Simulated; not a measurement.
# ZrSi₂: competing structures

These are results of DFT PBE, scalar-relativistic, plane waves, PAW, not measurements. Settings: cutoff 420 eV, Γ-centred meshes spaced at most about 0.3 Å⁻¹, and about 0.25 Å⁻¹ or finer for metals (2π included), Gaussian smearing. No spin polarisation.

Energies over the elements count from the elements' standard structures at the same level, with no fitted energy shifts.

These are static total energies at zero pressure. Only the structures computed here compete, so a lower one can exist.

Invented guesses and database cells were relaxed alike, and ends that match in structure were merged. ΔE counts from the first row. Coordination counts Si atoms around Zr (those within 1.25 times the shortest such distance or 1.15 times the sum of covalent radii; a plus sign parts nearer from farther groups). The ends were matched against large subsets of the Crystallography Open Database and the Materials Project, so a missing match doesn't prove that a structure is unreported.

```csv
#,reached from,type and space group,atoms,Å³/atom,coordination,ΔE (meV/atom),gap on mesh (eV),in databases
1,a cell as deposited in COD,Cmcm (No. 63),6,16.8,Zr 10,0,0.00,COD
2,TmCu2 type (Imma),Imma (No. 74),6,16.6,Zr 10,197,0.00,no match
3,"VAu2 type (Cmcm), changed on relaxing","MoSi2 (C11b), I4/mmm (No. 139)",3,16.5,Zr 10,273,0.00,no match
4,ThSi2 type (I4_1/amd),"ThSi2, I4_1/amd (No. 141)",6,17.3,Zr 8+4,331,0.00,no match
5,AlB2 type (P6/mmm),"AlB2, P6/mmm (No. 191)",3,16.8,Zr 12,361,0.00,no match
6,rutile type (P4_2/mnm),P4_2/mnm (No. 136),6,23.8,Zr 6,1092,0.00,no match
```

The lowest: Space group Cmcm (No. 63), orthorhombic, a = 3.704 Å, b = 14.787 Å, c = 3.680 Å. Zr is surrounded by 10 Si at 2.72–2.99 Å; Si on its first site has 2 Si at 2.42 Å, 4 Zr at 2.72 Å and 2 Zr at 2.99 Å; Si on its second site has 4 Si at 2.61 Å and 4 Zr at 2.82–2.83 Å. Its energy over the elements is −0.67 eV/atom. It is a structure that the Crystallography Open Database (COD) lists.

```cif
data_structure
_symmetry_space_group_name_H-M 'P 1'
_symmetry_Int_Tables_number 1
_cell_length_a 7.6221
_cell_length_b 7.6221
_cell_length_c 3.6796
_cell_angle_alpha 90.000
_cell_angle_beta 90.000
_cell_angle_gamma 151.874
_cell_volume 100.78
loop_
_atom_site_label
_atom_site_type_symbol
_atom_site_fract_x
_atom_site_fract_y
_atom_site_fract_z
_atom_site_occupancy
Zr1 Zr 0.89466 0.10534 0.75000 1
Zr2 Zr 0.10534 0.89466 0.25000 1
Si1 Si 0.44691 0.55309 0.25000 1
Si2 Si 0.55309 0.44691 0.75000 1
Si3 Si 0.25029 0.74971 0.75000 1
Si4 Si 0.74971 0.25029 0.25000 1
```

The second: Space group Imma (No. 74), orthorhombic, a = 4.011 Å, b = 6.077 Å, c = 8.168 Å. Around Zr lie 10 Si at 2.78–2.98 Å and 4 Zr at 3.33–3.37 Å; Si has 2 Si at 2.36–2.45 Å, 2 Si at 2.65 Å and 5 Zr at 2.78–2.98 Å. Counting Si atoms around Zr, the first and the second both have Zr 10. The first and the second both hold Si–Si chains. Cells relaxed within their symmetry can be saddle points. Some structure types and database cells were kept out of the candidates from the start, so a known form may be missing.

The lowest row is the C49 structure, the known form of ZrSi₂, and it lies well below the other candidates. Its two silicon sites bond differently: one forms zigzag chains with near-normal covalent bonds of 2.42 Å, the other a nearly square net whose longer 2.61 Å contacts are weaker, electron-rich multicentre bonds. Counting both as Si²⁻ balances Zr⁴⁺, but this is only a formal limit, since Zr d and Si p states mix strongly and the compound stays metallic.

Coordination number alone does not set the order: the first three structures all have ten Si around Zr yet span 273 meV/atom. How the silicon sublattice bonds while keeping Zr–Si contact probably matters more. Rutile, the most open structure, comes last, as expected for a framework suited to small, strongly electronegative anions rather than to silicon. The closely related C54 and C40 disilicide types are absent from the table, so the 197 meV/atom gap does not measure C49's lead over its most natural rivals.
